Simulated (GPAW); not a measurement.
Crystal: CaF2.

```
CELL_PARAMETERS angstrom
3.74957 0.00000 0.00000
0.00000 3.74957 0.00000
0.00000 0.00000 3.02289
ATOMIC_POSITIONS crystal
Ca 0.00000 0.00000 0.50000
F 0.50000 0.00000 0.00000
F 0.00000 0.50000 0.00000
```

The cell comes from a database or a generator and needn't be the stable form of this composition.

Base run:

```yaml
Program: GPAW 26.7.0
Functional: PBE
Potentials_or_basis: GPAW PAW data sets (gpaw-data 1.2.1)
Cutoff: 800 eV
Basis: pw
k_mesh: 7 × 7 × 9
Occupations: fermi-dirac, width 0.05 eV
Spin: no spin polarisation
```

Its results: band gap on the k mesh 5.22 eV, indirect (least direct gap 5.76 eV); pressure -1.3 GPa.

Problem. The run is repeated on the same cell with these changes: cutoff from 800 eV to 600 eV; k mesh from 7 × 7 × 9 to 6 × 6 × 7. What comes out?

Solution. Band gap on the k mesh 5.17 eV, indirect (least direct gap 5.76 eV); pressure -0.1 GPa.

Caveats: an odd mesh through Γ misses points on the zone boundary, where band edges often lie; the cutoff is short for stress and forces, so pressures can be off by a GPa or more (some runs).

Timing: of two timed runs behind this (PBE single point; inputs of 3 atoms), the shorter needed 23 s of wall time and the longer 1.7 min, on one thread of AMD EPYC 7R43 (Zen 3) or Intel Xeon at 2.5 GHz (Skylake/Cascade Lake). The hosts were shared, so the times are rough.
